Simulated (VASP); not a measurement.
# Optical spectrum of independent particles for 8 systems

PBE, independent-particle dielectric function, VASP 6.6.1. Cutoff, mesh and other numerical settings are chosen for each system.

| System | Space group | k mesh | ε at zero frequency, electronic | Refractive index at 1064 nm | Direct gap on the mesh (eV) |
|---|---|---|---|---|---|
| BaZrO₃ | Pm-3m | 15 × 15 × 15 | 4.98 | 2.25 | 3.41 |
| HfO₂ | P4_2/mnm | 6 × 6 × 8 | 4.65 | 2.17 | 3.98 |
| HfO₂ | P4_2/nmc | 6 × 6 × 4 | 5.07 | 2.27 | 4.84 |
| HfO₂ | Fm-3m | 6 × 6 × 6 | 5.34 | 2.33 | 3.73 |
| KTaO₃ | Pm-3m | 14 × 14 × 14 | 5.51 | 2.39 | 2.80 |
| PbO | P4/nmm | 6 × 6 × 4 | 6.97 | 2.72 | 2.11 |
| SiO₂ | I-42d | 6 × 6 × 6 | 2.25 | 1.50 | 5.93 |
| SiO₂ | P4_2/mnm | 8 × 8 × 13 | 3.55 | 1.89 | 5.02 |

Limits: The pull between electron and hole is left out; the onset follows the functional's gap, which semilocal functionals make too small; spin-orbit coupling is left out, which matters most with heavy elements; ε is a mean over the tensor's diagonal, which can differ by direction outside cubic crystals; the meshes are coarse for spectra: peaks stand apart that denser ones merge, and ε at zero frequency can come out too high, most of all with small gaps.

## Input for HfO₂ (Fm-3m)

INCAR:
```
PREC = Accurate
ENCUT = 460
ISMEAR = 0
SIGMA = 0.02
EDIFF = 1E-7
LASPH = True
KPAR = 4
LWAVE = True
LCHARG = False
LOPTICS = True
ALGO = Normal
NBANDS = 31
NEDOS = 2000
CSHIFT = 0.1
GGA = PE
```

KPOINTS:
```
k-points
0
Gamma
  6 6 6
```

POSCAR:
```
HfO2
1.0
    0.0000000000      2.5575000000      2.5575000000
    2.5575000000      0.0000000000      2.5575000000
    2.5575000000      2.5575000000      0.0000000000
Hf O
1 2
Direct
    0.0000000000      0.0000000000      0.0000000000
    0.7500000000      0.7500000000      0.7500000000
    0.2500000000      0.2500000000      0.2500000000
```

Commands:
```
cat potpaw_PBE.64/Hf_pv/POTCAR potpaw_PBE.64/O/POTCAR > POTCAR
mpirun -np 4 vasp_std > vasp.out
```

Timing: 8 timed runs behind this (inputs of 3 to 6 atoms) took 6.6 to 66 s of wall time each (median 31 s), on 4 MPI ranks of various AMD EPYC and Intel Xeon processors. The hosts were shared with other jobs.
